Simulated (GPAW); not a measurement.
# CuCl (P6_3mc) in GPAW: convergence with basis set

Aim: find how far basis set must go before the results for CuCl settle, at PBE. This setting moves, with any that are tied to it; all else stays.

All numbers are computed with GPAW 26.7.0; they aren't measurements. Logs are shortened: lines on timing, memory, paths and dates and some standing lists are left out, and cuts for length are marked. The log counts tension as positive stress, the text compression.

**1. The structure**

Symmetry: P6_3mc, No. 186, hexagonal system. Conventional cell: a = 3.910 Å, b = 3.910 Å, c = 6.420 Å, α = 90.00°, β = 90.00°, γ = 120.00°. Cu (site symmetry 3m) is surrounded by 4 Cl at 2.38 to 2.47 Å. Around Cl (site symmetry 3m) lie 4 Cu at 2.38 to 2.47 Å.

**2. With basis set lcao:sz(dzp)**

Input file run.py:

```python
from ase.dft.bandgap import bandgap
from ase.io import read, write
from gpaw import GPAW

atoms = read('POSCAR')

calc = GPAW(mode='lcao',
            h=0.16,
            basis='sz(dzp)',
            xc='PBE',
            kpts={'size': (5, 5, 3), 'gamma': True},
            occupations={'name': 'fermi-dirac', 'width': 0.05},
            convergence={'density': 1e-05, 'energy': 1e-05},
            maxiter=100,
            txt='gpaw.txt')
atoms.calc = calc
energy = atoms.get_potential_energy()
forces = atoms.get_forces()
calc.write('gs.gpw')
write('result.traj', atoms)
print(f'Energy: {energy:.6f} eV')
print('Forces (eV/A):')
print(forces.round(4))
print('Fermi level:', round(calc.get_fermi_level(), 4), 'eV')
print(f'Gap: {bandgap(calc)[0]:.4f} eV, direct: {bandgap(calc, direct=True)[0]:.4f} eV')
```

Input file POSCAR:

```
CuCl
1.0
    3.9100000000      0.0000000000      0.0000000000
   -1.9550000000      3.3861593288      0.0000000000
    0.0000000000      0.0000000000      6.4200000000
Cu Cl
2 2
Direct
    0.6666666667      0.3333333333      0.5000000000
    0.3333333333      0.6666666667      0.0000000000
    0.6666666667      0.3333333333      0.8850000000
    0.3333333333      0.6666666667      0.3850000000
```

Potentials or basis: GPAW PAW data sets (gpaw-data 1.2.1), lcao:sz(dzp).

The run is started by

```
> OMP_NUM_THREADS=1 python run.py
```

Wall time 6.6 s (1 thread of Arm Neoverse V2, shared host); peak memory 0.19 GiB.

Results:

```yaml
Free_energy: -6.7179 eV
Largest_force: 0.093 eV/Å
Band_gap_on_the_k_mesh: none (metal or under the smearing width)
```

**3. With basis set lcao:szp(dzp)**

Changes to run.py since step 2:

```diff
@@ -8,3 +8,3 @@
             h=0.16,
-            basis='sz(dzp)',
+            basis='szp(dzp)',
             xc='PBE',
```

POSCAR is that of step 2.

Potentials or basis: GPAW PAW data sets (gpaw-data 1.2.1), lcao:szp(dzp).

The run is started by

```
> OMP_NUM_THREADS=1 python run.py
```

Wall time 16 s (1 thread of Arm Neoverse V2, shared host); peak memory 0.21 GiB.

What came out:

* Free energy: -9.2122 eV
* Largest force: 0.142 eV/Å
* Band gap on the k mesh: none (metal or under the smearing width)

**4. With basis set lcao:dz(dzp)**

Changes to run.py since step 3:

```diff
@@ -8,3 +8,3 @@
             h=0.16,
-            basis='szp(dzp)',
+            basis='dz(dzp)',
             xc='PBE',
```

POSCAR is that of step 3.

Potentials or basis: GPAW PAW data sets (gpaw-data 1.2.1), lcao:dz(dzp).

The run is started by

```
> OMP_NUM_THREADS=1 python run.py
```

Run time: 8.2 s. Hardware: 1 thread of Arm Neoverse V2, shared host; peak memory 0.2 GiB.

What came out:

```
Free energy            : -9.4436 eV
Largest force          : 0.080 eV/Å
Band gap on the k mesh : none (metal or under the smearing width)
```

**5. With basis set lcao:dzp**

Changes to run.py since step 4:

```diff
@@ -8,3 +8,3 @@
             h=0.16,
-            basis='dz(dzp)',
+            basis='dzp',
             xc='PBE',
```

POSCAR is that of step 4.

Potentials or basis: GPAW PAW data sets (gpaw-data 1.2.1), lcao:dzp.

The run is started by

```
> OMP_NUM_THREADS=1 python run.py
```

Wall time 21 s (1 thread of Arm Neoverse V2, shared host); peak memory 0.21 GiB.

Results (log left out):

```yaml
Free_energy: -10.8734 eV
Largest_force: 0.034 eV/Å
Band_gap_on_the_k_mesh: 0.11 eV, direct
```

**6. With basis set fd**

Changes to run.py since step 5:

```diff
@@ -6,5 +6,4 @@
 
-calc = GPAW(mode='lcao',
+calc = GPAW(mode='fd',
             h=0.16,
-            basis='dzp',
             xc='PBE',
@@ -12,2 +11,3 @@
             occupations={'name': 'fermi-dirac', 'width': 0.05},
+            nbands=34,
             convergence={'density': 1e-05, 'energy': 1e-05},
```

POSCAR is that of step 5.

Potentials or basis: GPAW PAW data sets (gpaw-data 1.2.1), fd.

The run is started by

```
> OMP_NUM_THREADS=1 python run.py
```

It took 55 s on 1 thread of Arm Neoverse V2, shared host; peak memory 0.35 GiB.

Results (log left out):

* Free energy: -12.6189 eV
* Largest force: 0.060 eV/Å
* Band gap on the k mesh: 0.44 eV, direct

**7. With basis set pw**

Changes to run.py since step 6:

```diff
@@ -2,3 +2,4 @@
 from ase.io import read, write
-from gpaw import GPAW
+from ase.units import GPa
+from gpaw import GPAW, PW
 
@@ -6,4 +7,3 @@
 
-calc = GPAW(mode='fd',
-            h=0.16,
+calc = GPAW(mode=PW(600),
             xc='PBE',
@@ -18,2 +18,3 @@
 forces = atoms.get_forces()
+stress = atoms.get_stress()
 calc.write('gs.gpw')
@@ -23,2 +24,3 @@
 print(forces.round(4))
+print('Stress (GPa):', (stress / GPa).round(3))
 print('Fermi level:', round(calc.get_fermi_level(), 4), 'eV')
```

POSCAR is that of step 6.

Potentials or basis: GPAW PAW data sets (gpaw-data 1.2.1), pw.

The run is started by

```
> OMP_NUM_THREADS=1 python run.py
```

gpaw.txt:

```text
__  _  _
 | _ |_)|_||  |
 |__||  | ||/\| - 26.7.0

Input parameters:
  mode=PW(ecut=600.0),
  convergence={'density': 1e-05, 'energy': 1e-05},
  kpts=MonkhorstPack(size=(5, 5, 3), gamma=True),
  maxiter=100,
  nbands=34,
  occupations=Occupations(name='fermi-dirac', width=0.05),
  xc=XC(name='PBE')

Diagonalizing LCAO Hamiltonian
Converting LCAO to pw mode

            Cl

            Cu
        Cl

        Cu

Atoms  # Å, Bohr magnetons
|   | symbol |         x |        y |        z |    initial magnetic moments |
|---|--------|-----------|----------|----------|-----------------------------|
| 0 |     Cu |  1.955000 | 1.128720 | 3.210000 | ( 0.0000,  0.0000,  0.0000) |
| 1 |     Cu | -0.000000 | 2.257440 | 0.000000 | ( 0.0000,  0.0000,  0.0000) |
| 2 |     Cl |  1.955000 | 1.128720 | 5.681700 | ( 0.0000,  0.0000,  0.0000) |
| 3 |     Cl | -0.000000 | 2.257440 | 2.471700 | ( 0.0000,  0.0000,  0.0000) |

Unit cell  # Å
| periodic |         x |        y |        z |  lengths |     angles |
|----------|-----------|----------|----------|----------|------------|
|      yes |  3.910000 | 0.000000 | 0.000000 | 3.910000 |  90.000000 |
|      yes | -1.955000 | 3.386159 | 0.000000 | 3.910000 |  90.000000 |
|      yes |  0.000000 | 0.000000 | 6.420000 | 6.420000 | 120.000000 |

Number of symmetries: 6
Symmetry operations  # r_c * U_cc + t_c -> r_c
|   | kind |            matrix            |
|---|------|------------------------------|
| 0 |  σ   |  1, 1, 0,  0,-1, 0,  0, 0, 1 |
| 1 |  E   |  1, 0, 0,  0, 1, 0,  0, 0, 1 |
| 2 |  C3  |  0, 1, 0, -1,-1, 0,  0, 0, 1 |
| 3 |  σ   |  0,-1, 0, -1, 0, 0,  0, 0, 1 |
| 4 |  σ   | -1, 0, 0,  1, 1, 0,  0, 0, 1 |
| 5 |  C3  | -1,-1, 0,  1, 0, 0,  0, 0, 1 |

BZ-sampling:
  Number of BZ points: 75
  Number of IBZ points: 12

  Monkhorst-Pack size: [5, 5, 3]
  Monkhorst-Pack shift: [0, 0, 0]

K-points  # in reciprocal-cell coordinates
|     |                                coordinates |     weight |
|-----|--------------------------------------------|------------|
|   0 | (  0.00000000,   0.00000000,   0.00000000) | 0.01333333 |
|   1 | (  0.00000000,   0.00000000,   0.33333333) | 0.02666667 |
|   2 | (  0.20000000,   0.00000000,  -0.33333333) | 0.08000000 |
|   3 | (  0.20000000,   0.00000000,   0.00000000) | 0.08000000 |
|   4 | (  0.20000000,   0.00000000,   0.33333333) | 0.08000000 |
|   5 | (  0.40000000,  -0.20000000,   0.00000000) | 0.08000000 |
|   6 | (  0.40000000,  -0.20000000,   0.33333333) | 0.16000000 |
|   7 | (  0.40000000,   0.00000000,  -0.33333333) | 0.08000000 |
|   8 | (  0.40000000,   0.00000000,   0.00000000) | 0.08000000 |
|   9 | (  0.40000000,   0.00000000,   0.33333333) | 0.08000000 |
| ... |                                            |            |
|  11 | (  0.40000000,   0.40000000,   0.33333333) | 0.16000000 |

Plane wave coefficients: 2846
Cutoff: 600.0 eV

Spin-components: 1 (collinear spins)
Bands:           34
Projectors:      22
Spin-degeneracy: 2
Datatype:        complex128

Parallelization:
  kpt:    1
  domain: 1
  band:   1

Density:
  Valence electrons: 36.0
  Components: 1
  Grid points: [24 24 40]
  Charge: 0.0  # |e|

Potential:
  Grid points: [24 24 40]

species:
  Cu:
    name:    Copper
    Z:       29.0
    valence: 11
    core:    18
    charge:  0.0  # [|e|]
    compensation charges:
      type: gauss
      rc: 0.33  # [Å]
      lmax: 2
    cutoffs:
      filter: 2.06  # [Å]
      core: 2.43  # [Å]
    projectors
    | kind |    occ | energy [eV] | rcut [Å] |
    |------|--------|-------------|----------|
    |   4s |  1.000 |      -4.609 |    1.164 |
    |   4p |  0.000 |      -0.698 |    1.164 |
    |   3d | 10.000 |      -5.039 |    1.058 |
    |    s |        |      22.603 |    1.164 |
    |    p |        |      26.513 |    1.164 |
    |    d |        |      22.172 |    1.058 |

    Using partial waves for Cu as LCAO basis

  Cl:
    name:    Chlorine
    Z:       17.0
    valence: 7
    core:    10
    charge:  0.0  # [|e|]
    compensation charges:
      type: gauss
      rc: 0.25  # [Å]
      lmax: 2
    cutoffs:
      filter: 1.40  # [Å]
      core: 1.49  # [Å]
    projectors
    | kind |    occ | energy [eV] | rcut [Å] |
    |------|--------|-------------|----------|
    |   3s |  2.000 |     -20.689 |    0.794 |
    |   3p |  5.000 |      -8.594 |    0.794 |
    |    s |        |       6.523 |    0.794 |
    |    p |        |      18.617 |    0.794 |
    |    d |        |       0.000 |    0.794 |

    Using partial waves for Cl as LCAO basis

Reference energy: -115152.802474  # eV

eigensolver:
  PPCG
  Converge bands: occupied
  niter=2

density mixing:
  MSR1-Mixer
  Pratt-step length: 0.05
  Maximum mixing coefficient: 0.75
  Old densities: 10
  SVD Regularization: 0.005
  Good broyden scale: 1.0
  Trust region scale: 1.0
  Backstep threshold: 4.0
  History deletion threshold: 6.0
  Fourier metric: weight=20.0, sigma=0.015

occupation numbers:
  Fermi-Dirac:
    width: 0.0500  # eV

poisson solver:
  ecut: 4800.0  # eV

xc functional:
  name: PBE with 2 nearest neighbor stencil

convergence criteria:
- Maximum integral of absolute [dens]ity change: 1e-05 electrons / valence electron
- Maximum [total energy] change in last 3 cyles: 1e-05 eV / valence electron
- Maximum integral of absolute [eigenst]ate change: 4e-08 eV^2 / valence electron
maximum number of iterations: 100

SCF iterations
|iter     | |      energy | eigst |  dens |
|---------|-|-------------|-------|-------|
|iter:   1| |  -12.735825 | +0.17 |       |
|iter:   2| |  -12.693785 | -1.51 | -1.43 |
|iter:   3| |  -12.476578 | -1.79 | -1.48 |
|iter:   4| |  -12.461802 | -2.84 | -1.76 |
|iter:   5| |  -12.459669 | -3.55 | -2.01 |
|iter:   6| |  -12.459963 | -4.37 | -2.51 |
|iter:   7| |  -12.459984c| -5.84 | -3.36 |
|iter:   8| |  -12.459995c| -6.25 | -3.69 |
|iter:   9| |  -12.459992c| -6.71 | -4.07 |
|iter:  10| |  -12.459992c| -8.03c| -4.84 |
|iter:  11| |  -12.459992c| -8.11c| -5.14c|

Converged in 11 steps
Energy contributions relative to reference atoms: (reference = -115152.802474)

Energy contributions:
  Kinetic:           6.414924
  Coulomb:          -7.894683
  Zero:              0.046748
  External:          0.000000
  Xc:              -11.026824
  Entropy:          -0.000314
  Spinorbit:         0.000000
  ----------------------------
  Free energy:     -12.460149
  Extrapolated:    -12.459992

dipole moment: (0.000003, 0.000002, -9.312764)  # |e|*Ang

Fermi level: 3.927
Eigenvalues  # (at kpt = [0.000, 0.000, 0.000])
| band index |      eig [eV] | occ [0-2] |
|------------|---------------|-----------|
|          0 |       -13.067 |     2.000 |
|        ... |               |           |
|         10 |         2.456 |     2.000 |
|         11 |         2.456 |     2.000 |
|         12 |         2.524 |     2.000 |
|         13 |         3.264 |     2.000 |
|         14 |         3.264 |     2.000 |
|         15 |         3.461 |     2.000 |
|         16 |         3.684 |     1.985 |
|         17 |         3.684 |     1.985 |
|         18 |         4.120 |     0.041 |
|         19 |         6.196 |     0.000 |
|         20 |        10.163 |     0.000 |
|         21 |        10.270 |     0.000 |
|         22 |        10.270 |     0.000 |
|         23 |        10.461 |     0.000 |
|         24 |        11.195 |     0.000 |
|         25 |        11.195 |     0.000 |
|        ... |               |           |
|         33 |        18.682 |     0.000 |

Gap: 0.436 eV
Transition (v -> c):
  (s=0, k=0, n=17, [0.00, 0.00, 0.00]) -> (s=0, k=0, n=18, [0.00, 0.00, 0.00])
No difference between direct/indirect transitions

Forces  # eV/Ang
|        x |        y |        z |
|----------|----------|----------|
| -0.00000 | -0.00000 |  0.05592 |  # Cu   0
|  0.00000 |  0.00000 |  0.05601 |  # Cu   1
|  0.00000 |  0.00000 | -0.05608 |  # Cl   2
| -0.00000 |  0.00000 | -0.05615 |  # Cl   3

Stress tensor  # eV/Ang^3
|        x |         y |        z |
|----------|-----------|----------|
| 0.012060 | -0.000000 | 0.000000 |
| 0.000000 |  0.012060 | 0.000000 |
| 0.000000 |  0.000000 | 0.015676 |

# Writing to gs.gpw (mode='')
```

Run time: 21 s. Hardware: 1 thread of Arm Neoverse V2, shared host; peak memory 0.19 GiB.

Results:

```yaml
Free_energy: -12.4601 eV
Pressure: -2.1 GPa
Largest_force: 0.056 eV/Å
Band_gap_on_the_k_mesh: 0.44 eV, direct
```

**8. The series at a glance**

| basis set | energy less the tightest run, at zero smearing (meV/atom) | largest force (eV/Å) | gap on the mesh (eV) | SCF cycles | CPU time (s) | peak memory (GiB) |
| --- | --- | --- | --- | --- | --- | --- |
| lcao:sz(dzp) | 1436.91 | 0.093 | 0.000 | 10 | 6.6 | 0.19 |
| lcao:szp(dzp) | 813.00 | 0.142 | 0.000 | 8 | 16 | 0.21 |
| lcao:dz(dzp) | 754.65 | 0.080 | 0.000 | 9 | 8.2 | 0.2 |
| lcao:dzp | 397.02 | 0.034 | 0.109 | 9 | 21 | 0.21 |
| fd | -39.69 | 0.060 | 0.441 | 12 | 55 | 0.35 |
| pw | 0.00 | 0.056 | 0.436 | 11 | 21 | 0.19 |

Against the tightest run, the largest force stays within 0.005 eV/Å from fd on; the gap on the mesh stays within 0.01 eV from fd on. Not settled before the last step: the energy (to 1 meV/atom). The tightest run that finished is the yardstick and may itself not be fully converged.

Caveats: with these Cu and Au data sets, volumes or pressures lay over 1.5 % or 2 GPa off other programs in two to four cells of ten.
